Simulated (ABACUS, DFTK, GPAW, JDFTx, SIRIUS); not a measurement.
## HgF2: 5 runs at one level of theory

```
CELL_PARAMETERS angstrom
0.00000 2.77000 2.77000
2.77000 0.00000 2.77000
2.77000 2.77000 0.00000
ATOMIC_POSITIONS crystal
Hg 0.00000 0.00000 0.00000
F 0.75000 0.75000 0.75000
F 0.25000 0.25000 0.25000
```

Alike in all runs: task equation of state; functional PBEsol; k mesh 8 × 8 × 8; occupations fermi-dirac, width 0.05 eV; no spin polarisation; no spin-orbit coupling.

| program and potentials | plane-wave cutoff (eV) | notes | equilibrium volume (Å³/atom) | bulk modulus (GPa) |
| --- | --- | --- | --- | --- |
| DFTK, PseudoDojo SR PBEsol 0.4.1 standard (PBEsol) | 1143 | - | 14.12 | 101.8 |
| GPAW, PAW data sets generated for this functional | 800 | - | 14.24 | 101.2 |
| SIRIUS, PseudoDojo 0.4.1 PBEsol standard (scalar relativistic) | 1152 | - | 14.11 | 101.8 |
| ABACUS, PseudoDojo NC SR 0.4.1 PBEsol standard, plane waves | 1143 | - | 14.11 | 101.8 |
| JDFTx, PseudoDojo-SR-PBEsol-0.4.1-standard with smoothed tails | 1143 | - | 14.12 | 101.8 |

The equilibrium volume spans 14.11 (ABACUS, PseudoDojo NC SR 0.4.1 PBEsol standard, plane waves) to 14.24 Å³/atom (GPAW, PAW data sets generated for this functional). The bulk modulus spans 101.2 (GPAW, PAW data sets generated for this functional) to 101.8 GPa (JDFTx, PseudoDojo-SR-PBEsol-0.4.1-standard with smoothed tails).

The functional is the same throughout but for its coding, so the spread measures potentials, basis and numerics; runs on potential files found faulty are left out.

Wall times with 3 atoms in the input: PBEsol equation of state in GPAW, 3.3 min on one thread. The hosts were shared with other jobs.
